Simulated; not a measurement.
Relaxed bulk YSi2:

```
Y Si
1.0
     4.03395    0.00000    0.00000
    -2.01698    3.49351    0.00000
     0.00000    0.00000    3.86040
Y Si
1 2
Direct
  0.00000 0.00000 0.00000
  0.33333 0.66667 0.50000
  0.66667 0.33333 0.50000
```

Miller indices refer to the conventional cell of P6/mmm (No. 191), a = 4.034 Å, b = 4.034 Å, c = 3.860 Å, α = 90.00°, β = 90.00°, γ = 120.00°.

Consider the (101) slab of 15 planes, 11.2 Å thick with 15 Å of vacuum as cut; outer planes Si (top) and Si (bottom), all atoms relaxed.

The calculation used an electronic-structure code, DFT LDA, scalar-relativistic, plane waves, PAW. Settings: cutoff 420 eV, Γ-centred mesh 9×7×1 on the computed 15-atom cell, Gaussian smearing of 0.10 eV; no spin polarisation. A dipole correction removes the field between periodic images along c.

The slab's middle planes relax by over 3 % too, so it holds no bulk-like region.

(1) Predict the surface energy (mean of both faces).

(2) Predict the work function.

(3) The top two planes lie 0.432 Å apart in the bulk. How does relaxation change this?

Answers

(1) 0.79 J/m².

(2) 4.26 eV.

(3) The spacing becomes 0.676 Å (+56.7 %).

Timing: 4 of the runs behind this (inputs of 3 to 15 atoms) needed 2.9 s to 2.8 min of wall time each, on 4 threads of Intel Xeon Platinum 8488C (Sapphire Rapids). The hosts were shared, so the times are rough. The program was a development build.
